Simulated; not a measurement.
## ZnAg2GeS4: short molecular dynamics at 1200 K

Level of theory: DFT PBE, scalar-relativistic, plane waves, PAW. Cutoff 420 eV, shifted (0.5, 0.5, 0.5 steps) 2×2×2 k-points, Fermi–Dirac smearing of 0.1 eV. The mesh is coarse. No spin polarisation.

16 atoms, starting at 1.04 times the perfect crystal's volume (space group I-4, the cell as given, not relaxed at this level); constant energy, velocities drawn at 1200 K, fixed cell; 39 steps of 6 fs. The run is short and not equilibrated. The time step is on the long side.

First frame:

```
CELL_PARAMETERS angstrom
2.93751 2.93751 -5.33172
2.93751 2.93751 5.33172
5.87501 -5.87501 0.00000
ATOMIC_POSITIONS crystal
Zn 0.00000 0.50000 0.75000
Zn 0.50000 0.00000 0.25000
Ag 0.50000 0.50000 0.00000
Ag 0.00000 0.00000 0.50000
Ag 0.00000 0.50000 0.25000
Ag 0.50000 0.00000 0.75000
Ge 0.00000 0.00000 0.00000
Ge 0.50000 0.50000 0.50000
S 0.34762 0.10240 0.01392
S 0.84762 0.60240 0.51392
S 0.89760 0.65238 0.98608
S 0.39760 0.15238 0.48608
S 0.36347 0.60869 0.72501
S 0.86347 0.10869 0.22501
S 0.39131 0.63653 0.27499
S 0.89131 0.13653 0.77499
```

```
Mean temperature over the second half                                                                                                                                                                                                                          : 513 K
Mean pressure over the second half (kinetic part included)                                                                                                                                                                                                     : -0.8 GPa
Mean potential energy above the perfect crystal (as given, at volume ratio 1; besides heat the difference comes from the volume, 4 % larger, and the crystal's own forces of up to 0.19 eV/Å; its own run had another smearing, without effect beside its gap) : 90 meV/atom
Drift of the conserved energy over the run                                                                                                                                                                                                                     : 0.84 meV/atom
Mean-square drift of Ag from first to last step (mean shift of all atoms removed)                                                                                                                                                                              : 0.55 Å²
Mean-square drift of Ge from first to last step (mean shift of all atoms removed)                                                                                                                                                                              : 0.02 Å²
Mean-square drift of S from first to last step (mean shift of all atoms removed)                                                                                                                                                                               : 0.08 Å²
Mean-square drift of Zn from first to last step (mean shift of all atoms removed)                                                                                                                                                                              : 0.16 Å²
```

Pair distribution functions g(r), second half of the run, up to half the cell's height:

| r (Å) | Ag-Ag | Ag-S | Ge-S | S-Zn |
| --- | --- | --- | --- | --- |
| 2.05 | 0.0 | 0.0 | 0.0 | 0.0 |
| 2.15 | 0.0 | 0.0 | 3.4 | 0.0 |
| 2.25 | 0.0 | 0.0 | 11.8 | 4.7 |
| 2.35 | 0.0 | 2.0 | 10.6 | 9.4 |
| 2.45 | 0.0 | 4.7 | 2.1 | 7.3 |
| 2.55 | 0.0 | 5.3 | 0.0 | 4.1 |
| 2.65 | 0.0 | 2.9 | 0.0 | 0.0 |
| 2.75 | 0.0 | 1.2 | 0.0 | 0.0 |
| 2.85 | 0.2 | 1.6 | 0.0 | 0.0 |
| 2.95 | 1.3 | 1.2 | 0.0 | 0.0 |
| 3.05 | 2.6 | 0.7 | 0.0 | 0.0 |
| 3.15 | 2.2 | 0.3 | 0.0 | 0.0 |

Along the run (potential energy from its first value; pressure with the kinetic part):

| t (fs) | T (K) | ΔE_pot (meV/atom) | P (GPa) |
| --- | --- | --- | --- |
| 0.0 | 1200 | 0.0 | -1.5 |
| 6.0 | 1158 | 5.2 | -1.6 |
| 12.0 | 1042 | 19.7 | -1.6 |
| 18.0 | 889 | 38.5 | -1.5 |
| 24.0 | 746 | 56.1 | -1.4 |
| 30.0 | 642 | 68.7 | -1.3 |
| 36.0 | 588 | 75.2 | -1.3 |
| 42.0 | 574 | 76.7 | -1.3 |
| 48.0 | 584 | 75.3 | -1.3 |
| 54.0 | 597 | 73.7 | -1.2 |
| 60.0 | 595 | 73.9 | -1.0 |
| 66.0 | 574 | 76.6 | -0.8 |
| 72.0 | 545 | 80.2 | -0.5 |
| 78.0 | 530 | 82.1 | -0.3 |
| 84.0 | 540 | 80.9 | -0.3 |
| 90.0 | 565 | 77.6 | -0.3 |
| 96.0 | 583 | 75.2 | -0.4 |
| 102.0 | 570 | 76.7 | -0.5 |
| 108.0 | 527 | 82.3 | -0.5 |
| 114.0 | 477 | 88.6 | -0.4 |
| 120.0 | 453 | 91.5 | -0.5 |
| 126.0 | 471 | 89.3 | -0.6 |
| 132.0 | 518 | 83.4 | -0.7 |
| 138.0 | 572 | 76.7 | -0.8 |
| 144.0 | 613 | 71.6 | -0.8 |
| 150.0 | 630 | 69.5 | -0.8 |
| 156.0 | 621 | 70.7 | -0.6 |
| 162.0 | 594 | 74.1 | -0.5 |
| 168.0 | 561 | 78.2 | -0.3 |
| 174.0 | 535 | 81.4 | -0.3 |
| 180.0 | 519 | 83.2 | -0.2 |
| 186.0 | 510 | 84.2 | -0.3 |
| 192.0 | 500 | 85.5 | -0.4 |
| 198.0 | 483 | 87.5 | -0.6 |
| 204.0 | 465 | 89.8 | -0.8 |
| 210.0 | 451 | 91.5 | -1.1 |
| 216.0 | 440 | 92.8 | -1.4 |
| 222.0 | 433 | 93.7 | -1.6 |
| 228.0 | 436 | 93.5 | -1.8 |
| 234.0 | 455 | 91.1 | -1.9 |

Wall-clock times with 16 atoms in the input: PBE single point, 2.6 s; PBE dynamics run, 82 s. They ran on 4 threads (processor not recorded). Launch command: `dft run input.yaml --threads 4 --pin off --max-ram 5120MiB --backend cpu --events-out ev --progress --plain --runs-dir out`. This isn't a like-for-like benchmark. The program was a development build.
